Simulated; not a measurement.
# TaAs2 (C2/m): reference runs

Aim: a first look at TaAs2 with PBE, on the cell as given and on a disturbed one.

All numbers are computed with an electronic-structure code; they aren't measurements. Logs are shortened: lines on timing, memory, paths and dates and some standing lists are left out, and cuts for length are marked.

**1. Starting point**

It takes space group C2/m (No. 12, monoclinic). Conventional cell: a = 9.367 Å, b = 3.420 Å, c = 7.801 Å, α = 90.00°, β = 119.78°, γ = 90.00°. Ta (site symmetry m) has 8 As at 2.67 to 2.74 Å and 1 Ta at 3.02 Å as nearest neighbours. As (site symmetry m) has 5 Ta at 2.71 to 2.74 Å and 3 As at 2.96 to 3.06 Å as nearest neighbours. As (site symmetry m) is surrounded by 1 As at 2.43 Å and 3 Ta at 2.67 Å.

The cell is a database's computed one.

**2. Single point, PBE**

The input, input.yaml:

```yaml
crystal:
  lattice:
    - [4.683749572, -1.7099525662, 0.0]
    - [4.683749572, 1.7099525662, 0.0]
    - [-3.8745662758, 0.0, 6.7702717248]
  atoms:
    - { symbol: Ta, position: [0.15748994, 0.15748994, 0.19616329] }
    - { symbol: Ta, position: [0.84251006, 0.84251006, 0.80383671] }
    - { symbol: As, position: [0.4056544, 0.4056544, 0.10591713] }
    - { symbol: As, position: [0.5943456, 0.5943456, 0.89408287] }
    - { symbol: As, position: [0.86024681, 0.86024681, 0.47216247] }
    - { symbol: As, position: [0.13975319, 0.13975319, 0.52783753] }
hamiltonian:
  xc: pbe
  pseudopotentials: { kind: paw }
kpoints:
  mp_grid: { grid: [8, 8, 4] }
scf:
  occupations: { method: fermi_dirac, width: 0.05 }
output:
  forces: true
  stress: true
  eigenvalues: true
```

Potentials or basis: built-in PAW.

Launch:

```sh
dft run input.yaml --threads 2 --pin off --max-ram 5120MiB --backend cpu --events-out ev --progress --plain --runs-dir out
```

What it wrote:

```text
Warning: RAYON_NUM_THREADS=2 ignored (pool sized by the plan → 2); use --threads N
Engine: dft, aarch64-unknown-linux-gnu
Pseudopotentials: kind: paw
Pseudopotential: Ta, paw, valence charge 13, recommended cutoff 420 eV (normal), Ta.paw
Pseudopotential: As, paw, valence charge 15, recommended cutoff 420 eV (normal), As.paw
Functional definition: PBE
  parameter kappa = 0.804
  parameter beta = 0.06672455060314922
  exchange = pbe_x(kappa = kappa, mu = beta*pi^2/3)
  correlation = pbe_c(beta = beta)
Crystal: 6 atoms, lattice volume = 108.446 Å³
Basis set: ecut = 420 eV, 2141 PW (Γ), exchange–correlation on 72×72×108 points (8 copies of the dense FFT grid, shifted against one another)
Bands: 52, of which v1, the nominal top of the filled ones, is band 43 counted from 1 (42 counted from 0)
Symmetry: 4 space group operations
Space group: C2/m (ITA 12), of the structure as read, at distance tolerance 4.8e-5 Å
k-points: 78 of 256
Non-local potential: Ta, projectors of the file, l = 0: 3, l = 1: 2, l = 2: 2, l = 3: 1
Non-local potential: As, projectors of the file, l = 0: 2, l = 1: 2, l = 2: 3, l = 3: 1
PAW form: soft (Blöchl's): semilocal exchange-correlation on the pseudo side does not see the compensation charge
PAW one-centre angular grid: Ta, 590 points (default); XC on 64 Gauss nodes
PAW one-centre angular grid: As, 590 points (default); XC on 64 Gauss nodes
Initial density: superposition of atomic densities (neutral atoms: chi_scale 0, normalization atom), corrected by the library's trained network
Initial wavefunctions: pseudopotential atomic-orbital guess
Functional: x = pbe(κ = 0.804, μ = 0.2195149727645171), c = pbe(β = 0.06672455060314922)
SCF iter   1: F=—  HF=-39291.862782 eV  |F-HF|=—  |Δ(HF+E_count)|=         —  Δρ=4.63e-3  dr2=1.93e-2  ethr=1.77e-3  ⟨swp⟩=6.0  Hψ=14876  notcnv=0  defer=12
preconditioner: auto → Kerker (q_TF=auto, 2.625 Å⁻¹)  [metal: Δε(μ)=0.059 eV  Ē_g=8.125 eV  σ=0.050 eV  W_gap=0.28  n_scr=30 (ndim 8)  ℏωp=19.5 eV  f_vac=0.000  D(μ)=0.56/eV (n_scr^D=2)]
SCF iter   2: F=—  HF=-39291.864848 eV  |F-HF|=—  |Δ(HF+E_count)|=   2.07e-3  Δρ=2.75e-3  dr2=8.06e-3  ethr=2.25e-5  ⟨swp⟩=1.0  Hψ=4682  notcnv=0  defer=70
SCF iter   3: F=—  HF=-39291.866301 eV  |F-HF|=—  |Δ(HF+E_count)|=   1.45e-3  Δρ=4.47e-4  dr2=5.70e-4  ethr=9.38e-6  ⟨swp⟩=2.1  Hψ=6234  notcnv=0  defer=70
SCF iter   4: F=—  HF=-39291.865998 eV  |F-HF|=—  |Δ(HF+E_count)|=   3.03e-4  Δρ=3.03e-4  dr2=1.58e-4  ethr=6.63e-7  ⟨swp⟩=2.0  Hψ=6305  notcnv=0  defer=70
SCF iter   5: F=—  HF=-39291.866003 eV  |F-HF|=—  |Δ(HF+E_count)|=   4.80e-6  Δρ=8.38e-5  dr2=9.02e-6  ethr=1.84e-7  ⟨swp⟩=2.3  Hψ=5215  notcnv=0  defer=70
SCF iter   6: F=—  HF=-39291.866081 eV  |F-HF|=—  |Δ(HF+E_count)|=   7.82e-5  Δρ=2.87e-5  dr2=2.12e-6  ethr=1.05e-8  ⟨swp⟩=2.0  Hψ=6316  notcnv=0  defer=70
SCF iter   7: F=—  HF=-39291.866081 eV  |F-HF|=—  |Δ(HF+E_count)|=   3.57e-8  Δρ=9.48e-6  dr2=1.43e-7  ethr=2.47e-9  ⟨swp⟩=2.0  Hψ=4908  notcnv=0  defer=70
SCF iter   8: F=-39291.866081 eV  HF=-39291.866081 eV  |F-HF|=5.17e-10  |Δ(HF+E_count)|=   2.21e-8  Δρ=2.97e-6  dr2=1.53e-8  ethr=1.16e-10  ⟨swp⟩=8.4  Hψ=14550  notcnv=0
SCF 1 converged in 8 iterations: F = -39291.866081 eV  dr2 = 1.53e-8
SCF converged after 8 iterations
Free energy (F): -39291.866081 eV
Harris-Foulkes:  -39291.866081 eV  (|F-HF|=5.17e-10)
Internal energy: -39291.861428 eV  (E = F + TS)
E sigma→0 (E₀):  -39291.863755 eV
Entropy (-TS):   -0.004652 eV (-0.775 meV/atom)
Fermi energy:    15.015446 eV
--- Per-component energies (eV) ---
  E_band       = -971.680560
  E_kinetic    = 1149.689979
  E_local      = -7104.794369  (includes V_loc(G=0)·N_el)
  E_nonlocal   = -2651.880038
  E_hartree    = 3833.615805
  E_xc         = -757.216449
  E_vxc        = -730.070515  (∫ρ·V_xc dr)
  E_paw        = -24136.384078  (= ΣΔE_a)
  E_vpaw       = 698.143444  (= ΣTr[D̂ρ^β])
  E_aug_tail   = 0.000352  (compensation charges beyond the density's cutoff)
  E_ewald      = -9624.892630
  E_smearing   = -0.004652  (= −TS)
  E_closure    = 0.000000  (closes the sum)
  Σ components = -39291.866081   (vs F -39291.866081, Δ=0.00e0)
--- Forces (eV/Å), atoms counted from 1 ---
  atom   1  Ta     0.02121169     0.00000000    -0.04421024
  atom   2  Ta    -0.02121169    -0.00000000     0.04421024
  atom   3  As    -0.15978241     0.00000000     0.12870561
  atom   4  As     0.15978241    -0.00000000    -0.12870561
  atom   5  As    -0.07597462     0.00000000     0.02876070
  atom   6  As     0.07597462    -0.00000000    -0.02876070
  max |Σ_I F_I| component: 2.78e-17 eV/Å
--- Stress (GPa, compression-positive) ---
        2.971436      -0.000000       0.098505
       -0.000000       1.125048      -0.000000
        0.098504      -0.000000       2.260377
  P = ⅓ Tr σ = 2.1190 GPa (21.190 kbar)
--- Band table (eV; the first three rows and the last of 78) ---
  k-point 0: bands = ["-53.0481", "-53.0349", "-20.6953", "-20.6335", "-20.6254", "-20.6217", "-20.5849", "-20.5541", "-20.5441", "-20.5410", "-20.5323", "-20.5142", "-20.4240", "-20.4028", "-20.4000", "-20.3971", "-20.3932", "-20.3776", "-20.3745", "-20.3725", "-20.3631", "-20.3579", "-19.6822", "-19.5774", "-19.5712", "-19.5142", "-19.4952", "-19.3959", "0.8761", "2.8789", "4.6885", "6.2677", "8.7978", "9.3159", "10.1648", "12.1272", "12.8880", "12.9983", "13.0794", "13.1390", "13.8828", "14.0551", "14.6106", "15.9440", "16.2818", "16.7852", "17.8916", "18.2621", "18.7564", "18.8555", "19.8649", "19.8815"]
  k-point 1: bands = ["-53.0481", "-53.0350", "-20.6952", "-20.6335", "-20.6255", "-20.6229", "-20.5848", "-20.5542", "-20.5442", "-20.5413", "-20.5323", "-20.5138", "-20.4234", "-20.4030", "-20.3999", "-20.3971", "-20.3934", "-20.3781", "-20.3741", "-20.3725", "-20.3631", "-20.3582", "-19.6711", "-19.5852", "-19.5661", "-19.5168", "-19.4927", "-19.4033", "1.0618", "2.4379", "4.8964", "6.2961", "8.9475", "9.7048", "10.0952", "12.0670", "12.2967", "12.7604", "13.2176", "13.2456", "14.0668", "14.0803", "14.1309", "16.0079", "16.5190", "16.6131", "17.7898", "18.1267", "18.8520", "18.9354", "19.8371", "20.0150"]
  k-point 2: bands = ["-53.0480", "-53.0350", "-20.6950", "-20.6335", "-20.6255", "-20.6241", "-20.5848", "-20.5542", "-20.5442", "-20.5416", "-20.5324", "-20.5135", "-20.4227", "-20.4031", "-20.3998", "-20.3971", "-20.3936", "-20.3786", "-20.3738", "-20.3725", "-20.3631", "-20.3585", "-19.6583", "-19.5920", "-19.5632", "-19.5190", "-19.4907", "-19.4111", "1.4267", "1.8766", "5.0377", "6.3154", "9.3466", "9.7341", "10.5303", "11.0095", "12.7752", "12.8263", "12.8953", "13.1041", "13.5551", "14.2268", "14.6822", "15.0404", "17.1603", "17.3037", "17.3317", "17.9866", "18.4310", "18.9695", "19.6188", "20.2011"]
  k-point 77: bands = ["-53.0480", "-53.0349", "-20.7036", "-20.6670", "-20.6025", "-20.5917", "-20.5805", "-20.5727", "-20.5475", "-20.5366", "-20.5236", "-20.5184", "-20.4092", "-20.4082", "-20.4053", "-20.3938", "-20.3904", "-20.3877", "-20.3783", "-20.3715", "-20.3623", "-20.3487", "-19.6783", "-19.6066", "-19.5559", "-19.5226", "-19.4972", "-19.3969", "2.4963", "2.6514", "3.8959", "4.1114", "8.6374", "9.1488", "12.4931", "12.9324", "12.9348", "12.9675", "13.2348", "13.9336", "14.1734", "14.3384", "15.1008", "15.6221", "16.1310", "16.4042", "17.0444", "17.8685", "18.1410", "18.5105", "18.8762", "19.4401"]
```

Run time: 12 s. Hardware: 2 threads of Arm Neoverse V1, shared host; peak memory 0.61 GiB.

What came out:

```
Free energy            : -39291.8661 eV
Pressure               : 2.1 GPa
Largest force          : 0.205 eV/Å
Band gap on the k mesh : none (metal or under the smearing width)
```

Forces on the atoms (eV/Å):
```
Ta   0.021  0.000 -0.044
Ta  -0.021  0.000  0.044
As  -0.160  0.000  0.129
As   0.160  0.000 -0.129
As  -0.076  0.000  0.029
As   0.076  0.000 -0.029
```

Levels at points of the mesh, in eV from the Fermi level:
```
              k point  band 40  band 41  band 42  band 43  band 44  band 45  band 46  band 47
   (0.00, 0.00, 0.00)    -1.88    -1.13    -0.96    -0.40     0.93     1.27     1.77     2.88
  (0.00, 0.00, -0.50)    -1.91    -1.46    -0.79    -0.33     0.02     2.14     2.29     2.32
  (0.00, -0.50, 0.00)    -2.28    -1.99    -1.50    -1.12     1.56     2.01     2.41     2.78
 (0.00, -0.50, -0.50)    -2.19    -1.85    -1.73    -0.80     0.62     1.37     1.93     2.85
 (-0.50, -0.50, 0.00)    -1.14    -0.89    -0.26    -0.04     0.62     0.93     1.76     2.23
(-0.50, -0.50, -0.50)    -1.08    -0.84    -0.68     0.09     0.61     1.12     1.39     2.03
```

**3. Single point, PBE (atoms moved at random, drawn with an rms of 0.05 Å)**

The input, input.yaml:

```yaml
crystal:
  lattice:
    - [4.683749572, -1.7099525662, 0.0]
    - [4.683749572, 1.7099525662, 0.0]
    - [-3.8745662758, 0.0, 6.7702717248]
  atoms:
    - { symbol: Ta, position: [0.158467, 0.147566, 0.195595] }
    - { symbol: Ta, position: [0.841064, 0.833669, 0.799704] }
    - { symbol: As, position: [0.39767, 0.406407, 0.10346] }
    - { symbol: As, position: [0.578384, 0.596958, 0.881795] }
    - { symbol: As, position: [0.880937, 0.841113, 0.475259] }
    - { symbol: As, position: [0.133608, 0.14323, 0.524543] }
hamiltonian:
  xc: pbe
  pseudopotentials: { kind: paw }
kpoints:
  mp_grid: { grid: [8, 8, 4] }
scf:
  occupations: { method: fermi_dirac, width: 0.05 }
output:
  forces: true
  stress: true
  eigenvalues: true
```

Potentials or basis: built-in PAW.

Launch:

```sh
dft run input.yaml --threads 2 --pin off --max-ram 5120MiB --backend cpu --events-out ev --progress --plain --runs-dir out
```

What it wrote:

```text
Warning: RAYON_NUM_THREADS=2 ignored (pool sized by the plan → 2); use --threads N
[... 9 set-up lines as earlier in the session ...]
Crystal: 6 atoms, lattice volume = 108.446 Å³
Basis set: ecut = 420 eV, 2141 PW (Γ), exchange–correlation on 72×72×108 points (8 copies of the dense FFT grid, shifted against one another)
Bands: 52, of which v1, the nominal top of the filled ones, is band 43 counted from 1 (42 counted from 0)
Symmetry: 1 space group operations
Space group: P1 (ITA 1), of the structure as read, at distance tolerance 4.8e-5 Å
k-points: 132 of 256 (time reversal used)
[... 7 set-up lines as earlier in the session ...]
[... 12 lines left out ...]
SCF converged after 8 iterations
Free energy (F): -39291.806668 eV
Harris-Foulkes:  -39291.806668 eV  (|F-HF|=1.76e-8)
Internal energy: -39291.801826 eV  (E = F + TS)
E sigma→0 (E₀):  -39291.804247 eV
Entropy (-TS):   -0.004842 eV (-0.807 meV/atom)
Fermi energy:    15.039324 eV
--- Per-component energies (eV) ---
  E_band       = -971.223831
  E_kinetic    = 1149.326295
  E_local      = -7088.194234  (includes V_loc(G=0)·N_el)
  E_nonlocal   = -2651.972257
  E_hartree    = 3825.618770
  E_xc         = -757.086179
  E_vxc        = -729.894961  (∫ρ·V_xc dr)
  E_paw        = -24136.290986  (= ΣΔE_a)
  E_vpaw       = 698.275369  (= ΣTr[D̂ρ^β])
  E_aug_tail   = 0.000344  (compensation charges beyond the density's cutoff)
  E_ewald      = -9633.203580
  E_smearing   = -0.004842  (= −TS)
  E_closure    = -0.000000  (closes the sum)
  Σ components = -39291.806668   (vs F -39291.806668, Δ=0.00e0)
--- Forces (eV/Å), atoms counted from 1 ---
  atom   1  Ta     0.51869293     0.14178890    -0.47549290
  atom   2  Ta     0.20300426     0.33308424     0.33088506
  atom   3  As    -0.26092667    -0.22956388     0.07645696
  atom   4  As    -0.18583301    -0.34674948     0.51594980
  atom   5  As    -0.15066728     0.32594076    -0.47689465
  atom   6  As    -0.12424569    -0.22450040     0.02912081
  max |Σ_I F_I| component: 2.51e-5 eV/Å
--- Stress (GPa, compression-positive) ---
        3.264405       0.388970      -0.096659
        0.388970       0.552777       0.392560
       -0.096660       0.392560       1.686609
  P = ⅓ Tr σ = 1.8346 GPa (18.346 kbar)
--- Band table (eV; the first three rows and the last of 132) ---
  k-point 0: bands = ["-53.0781", "-53.0087", "-20.7035", "-20.6493", "-20.6300", "-20.6226", "-20.5953", "-20.5632", "-20.5566", "-20.5469", "-20.5329", "-20.5123", "-20.4212", "-20.4109", "-20.3928", "-20.3788", "-20.3764", "-20.3738", "-20.3712", "-20.3521", "-20.3403", "-20.3357", "-19.6796", "-19.5987", "-19.5513", "-19.5268", "-19.4758", "-19.3981", "0.8624", "2.9546", "4.6172", "6.2921", "8.7776", "9.3550", "10.2467", "12.1039", "12.8928", "13.0009", "13.1187", "13.1570", "13.8811", "14.1024", "14.6443", "15.9548", "16.3210", "16.7973", "17.8700", "18.2650", "18.6788", "18.8890", "19.6622", "19.8569"]
  k-point 1: bands = ["-53.0781", "-53.0087", "-20.7034", "-20.6493", "-20.6311", "-20.6226", "-20.5953", "-20.5633", "-20.5568", "-20.5469", "-20.5330", "-20.5120", "-20.4207", "-20.4109", "-20.3928", "-20.3792", "-20.3763", "-20.3738", "-20.3712", "-20.3522", "-20.3404", "-20.3358", "-19.6677", "-19.6021", "-19.5512", "-19.5278", "-19.4748", "-19.4057", "1.0407", "2.5018", "4.8527", "6.3092", "8.9275", "9.7466", "10.1678", "12.0621", "12.3040", "12.8175", "13.2217", "13.3268", "13.9939", "14.0929", "14.1250", "16.0227", "16.5648", "16.6720", "17.7618", "18.1118", "18.8170", "18.8813", "19.7895", "19.9961"]
  k-point 2: bands = ["-53.0781", "-53.0087", "-20.7033", "-20.6494", "-20.6322", "-20.6227", "-20.5953", "-20.5634", "-20.5569", "-20.5468", "-20.5331", "-20.5118", "-20.4202", "-20.4109", "-20.3928", "-20.3796", "-20.3762", "-20.3738", "-20.3711", "-20.3522", "-20.3405", "-20.3360", "-19.6532", "-19.6074", "-19.5513", "-19.5289", "-19.4739", "-19.4136", "1.3586", "1.9785", "5.0113", "6.3183", "9.2918", "9.8615", "10.4499", "11.1606", "12.7468", "12.8695", "12.9815", "13.1525", "13.4996", "14.1465", "14.5994", "15.1348", "17.2533", "17.3375", "17.3786", "17.9168", "18.3507", "18.9377", "19.6948", "20.1405"]
  k-point 131: bands = ["-53.0780", "-53.0087", "-20.7110", "-20.6767", "-20.6102", "-20.5963", "-20.5852", "-20.5810", "-20.5636", "-20.5408", "-20.5314", "-20.5144", "-20.4159", "-20.4097", "-20.3911", "-20.3869", "-20.3790", "-20.3700", "-20.3693", "-20.3500", "-20.3477", "-20.3274", "-19.6752", "-19.6160", "-19.5472", "-19.5330", "-19.4803", "-19.3987", "2.4811", "2.6340", "3.9505", "4.1605", "8.6289", "9.1300", "12.5055", "12.8857", "12.9475", "13.0709", "13.2551", "13.8681", "14.1656", "14.3372", "15.1515", "15.6689", "16.2193", "16.3877", "17.0139", "17.8778", "18.1278", "18.5217", "18.7539", "19.4695"]
```

Wall time 33 s (2 threads of Arm Neoverse V1, shared host); peak memory 0.74 GiB.

What came out:

* Free energy: -39291.8067 eV
* Pressure: 1.8 GPa
* Largest force: 0.718 eV/Å
* Band gap on the k mesh: none (metal or under the smearing width)

Forces on the atoms (eV/Å):
```
Ta   0.519  0.142 -0.475
Ta   0.203  0.333  0.331
As  -0.261 -0.230  0.076
As  -0.186 -0.347  0.516
As  -0.151  0.326 -0.477
As  -0.124 -0.225  0.029
```

Stress tensor (GPa, compression positive):
```
 3.26  0.39 -0.10
 0.39  0.55  0.39
-0.10  0.39  1.69
```

Levels at points of the mesh, in eV from the Fermi level:
```
              k point  band 41  band 42  band 43  band 44  band 45  band 46
   (0.00, 0.00, 0.00)    -1.16    -0.94    -0.40     0.92     1.28     1.76
  (0.00, 0.00, -0.50)    -1.54    -0.89    -0.44     0.10     2.21     2.30
  (0.00, -0.50, 0.00)    -1.96    -1.50    -1.20     1.50     1.85     2.42
 (0.00, -0.50, -0.50)    -1.88    -1.70    -0.86     0.60     1.33     1.93
  (-0.50, 0.00, 0.00)    -1.95    -1.44    -1.21     1.51     2.07     2.45
 (-0.50, 0.00, -0.50)    -1.84    -1.68    -0.86     0.50     1.38     1.91
 (-0.50, -0.50, 0.00)    -0.92    -0.24    -0.09     0.67     0.95     1.63
(-0.50, -0.50, -0.50)    -0.87    -0.70     0.11     0.63     1.18     1.35
```

Spin-orbit coupling is left out, which matters for the levels of Ta.
